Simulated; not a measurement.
Input and command of a calculation (plane waves; scalar-relativistic PAW potentials unless the input names others):

```yaml
crystal:
  lattice:
    - [0.0, -5.4762743414, 0.0]
    - [0.0, 0.0, -2.9602546931]
    - [13.9525486828, 0.0, 0.0]
  atoms:
    - { symbol: S, position: [0.1226657981, 0.5, 0.2462241323], spin: 2.0 }
    - { symbol: S, position: [0.1226657981, 0.5, 0.6387168923] }
    - { symbol: S, position: [0.8773342019, 0.5, 0.7350077677] }
    - { symbol: S, position: [0.8773342019, 0.5, 0.3425150077] }
    - { symbol: S, position: [0.3773342019, 0.0, 0.0499777523] }
    - { symbol: S, position: [0.3773342019, 0.0, 0.4424705123] }
    - { symbol: S, position: [0.6226657981, 0.0, 0.1462686277] }
    - { symbol: S, position: [0.6226657981, 0.0, 0.5387613877] }
basis:
  ecutwfc: 420
kpoints:
  mp_grid: { grid: [9, 16, 5] }
hamiltonian:
  xc: pbe
  dispersion: d3bj
scf:
  occupations: { method: gaussian, width: 0.15 }
  max_iter: 50
output:
  forces: true
  eigenvalues: true
  stress: true
```

```bash
dft run input.yaml --threads 2 --pin off --max-ram 5120MiB --backend cpu --events-out ev --progress --plain --runs-dir out
```

Q: What will the program do with this input?

A: The program refuses it, because of a moment without spin polarisation (crystal.atoms[0].spin: not typed → 2.0). Without that key it is accepted.

Abridged log:
```
Error: inconsistent input (magnetization.spin_polarized): false but per-atom `spin:`, `per_species`, `initial_magnetization`, `magnetic_field`, or `spin_locking` is set
```